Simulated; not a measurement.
Level of theory: DFT PBE, scalar-relativistic, plane waves, PAW. Settings: cutoff 420 eV, Γ-centred meshes spaced at most about 0.3 Å⁻¹, and about 0.25 Å⁻¹ or finer for metals (2π included), Gaussian smearing. Spin is collinear.

Each guess is relaxed in cell and atoms at zero pressure, on a coarse mesh first where it starts far from rest and then on a converged one. The steps can't lower the symmetry of the start, but it can rise. Energies are static (0 K, no zero-point motion).

Two unrelaxed guesses for FeGe:

A. (collinear spin from parallel moments)

```yaml
crystal:
  lattice:
    - [0.00000, 2.31407, 2.31407]
    - [2.31407, 0.00000, 2.31407]
    - [2.31407, 2.31407, 0.00000]
  atoms:
    - { symbol: Fe, position: [0.00000, 0.00000, 0.00000] }
    - { symbol: Ge, position: [0.50000, 0.50000, 0.50000] }
```

B. (collinear spin from parallel moments)

```yaml
crystal:
  lattice:
    - [3.08620, 0.00000, 0.00000]
    - [-1.54310, 2.67272, 0.00000]
    - [0.00000, 0.00000, 3.00455]
  atoms:
    - { symbol: Fe, position: [0.66667, 0.33333, 0.50000] }
    - { symbol: Ge, position: [0.00000, 0.00000, 0.00000] }
```

Question: Which guess leads to the lower structure, and by how much?

Answer: B ends lower, by 0.37 eV/atom. A: Fm-3m at 12.4 Å³/atom → Fm-3m (rock salt type) at 15.1 Å³/atom; B: P-6m2 at 12.4 Å³/atom → P-6m2 (tungsten carbide type) at 13.5 Å³/atom. Counting Ge atoms around Fe (those within 1.25 times the shortest such distance or 1.15 times the sum of covalent radii, 1.27 where that leaves under three), the end of A and the end of B both have Fe 6. End of A. Conventional cell: a = 4.946 Å. Around Ge lie 6 Fe at 2.47 Å; Fe is surrounded by 6 Ge at 2.47 Å. End of B. Conventional cell: a = 2.992 Å, c = 3.486 Å. Ge is surrounded by 6 Fe at 2.45 Å; Fe is surrounded by 6 Ge at 2.45 Å.

Ends held by symmetry can be saddle points. Neither end is the lowest form computed: that has the CoSn type, space group P6/mmm (No. 191), is reached from a Materials Project cell and lies 131 meV/atom below the better end. The magnetic state reached may not be the lowest. Some types were kept out of the candidates beforehand, so the set may lack a known form.
